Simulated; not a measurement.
## KGdS2: levels along high-symmetry lines

```yaml
crystal:
  lattice:
    - [2.03575, 1.17534, 7.30033]
    - [-2.03575, 1.17534, 7.30033]
    - [0.00000, -2.35068, 7.30033]
  atoms:
    - { symbol: K, position: [0.00000, 0.00000, 0.00000] }
    - { symbol: Gd, position: [0.50000, 0.50000, 0.50000] }
    - { symbol: S, position: [0.23501, 0.23501, 0.23501] }
    - { symbol: S, position: [0.76499, 0.76499, 0.76499] }
```

Atom numbers follow the list: K1, Gd2, S3, S4.

The structure is an experimental refinement, used without relaxation.

Where the f shell is localised, expect the real compound to differ from this run without U.

The magnetic state is the one reached from the start moments; no search over orders was made, so it needn't be the ground state.

Spin–orbit coupling is left out, though it moves levels of the heavy atoms by tenths of an eV or more.

Computed with DFT, PBE, all-electron LAPW, scalar-relativistic.

Numerical set-up: a Γ-centred 12×12×12 k mesh, Fermi–Dirac smearing of 0.03 eV, basis error target 1 meV/atom, spin-polarised from start moments Gd2 7 μB, ending with a cell moment of 7.00 μB.

Points in fractions of the reciprocal vectors of this cell: Γ (0, 0, 0), T (0.5, 0.5, 0.5), H2 (0.816, 0.184, 0.5), H0 (0.5, -0.184, 0.184), L (0.5, 0, 0), S0 (0.342, -0.342, 0), S2 (0.658, 0, 0.342), F (0.5, 0, 0.5). The path joins them by straight lines in the order Γ–T–H2–H0–L–Γ–S0–S2–F; legs that retrace an earlier one aren't tabulated. Energies are in eV from the top of the valence band.

(1) Metal or insulator at this level of theory?

(2) Tabulate bands 30 to 35 of the spin-down channel, counted from the lowest band of the run, along the path.

Results:

(1) An insulator or semiconductor: gap 1.77 eV.

(2) 
```
k (1/Å)  point  band 30  band 31  band 32  band 33  band 34  band 35
   0.00      Γ    -0.65    -0.39    -0.39     1.78     1.87     1.87
   0.11           -0.74    -0.40    -0.40     1.78     1.87     1.87
   0.22           -0.99    -0.43    -0.43     1.77     1.87     1.87
   0.32           -1.26    -0.47    -0.47     1.77     1.87     1.87
   0.43      T    -1.39    -0.48    -0.48     1.77     1.87     1.87
   0.67           -0.89    -0.85    -0.59     1.77     1.86     1.87
   0.92           -1.27    -0.96    -0.63     1.78     1.85     1.86
   1.16           -1.38    -1.32    -0.83     1.80     1.82     1.86
   1.41     H2    -1.35    -1.33    -1.08     1.82     1.82     1.83
   1.48           -1.34    -1.33    -1.09     1.82     1.82     1.83
   1.56           -1.34    -1.33    -1.09     1.82     1.82     1.83
   1.63           -1.34    -1.33    -1.09     1.82     1.82     1.83
   1.71     H0    -1.35    -1.33    -1.08     1.82     1.82     1.83
   1.85           -1.37    -1.35    -1.07     1.82     1.82     1.84
   1.99           -1.44    -1.34    -1.05     1.81     1.82     1.84
   2.13           -1.47    -1.11    -1.04     1.81     1.81     1.84
   2.27      L    -1.47    -1.18    -0.88     1.81     1.81     1.84
   2.50           -1.47    -0.93    -0.85     1.80     1.83     1.85
   2.73           -1.53    -0.71    -0.60     1.79     1.85     1.86
   2.95           -0.87    -0.57    -0.49     1.78     1.86     1.87
   3.18      Γ    -0.65    -0.39    -0.39     1.78     1.87     1.87
   3.44           -0.99    -0.56    -0.55     1.79     1.86     1.87
   3.71           -1.40    -1.02    -0.64     1.80     1.84     1.87
   3.97           -1.42    -1.39    -0.91     1.82     1.82     1.86
   4.23     S0    -1.34    -1.33    -1.09     1.82     1.82     1.83
   4.31           -1.34    -1.33    -1.09     1.82     1.82     1.83
   4.38           -1.34    -1.33    -1.09     1.82     1.82     1.83
   4.45           -1.34    -1.33    -1.09     1.82     1.82     1.83
   4.52     S2    -1.34    -1.33    -1.09     1.82     1.82     1.83
   4.65           -1.37    -1.37    -1.01     1.81     1.82     1.84
   4.77           -1.44    -1.27    -0.93     1.81     1.82     1.85
   4.89           -1.50    -0.94    -0.89     1.81     1.81     1.85
   5.01      F    -1.53    -0.88    -0.80     1.80     1.81     1.85
```

Time and hardware: the run behind this (4 atoms in its input) took 6.3 min of wall time on one thread (processor not recorded). The program was a development build.
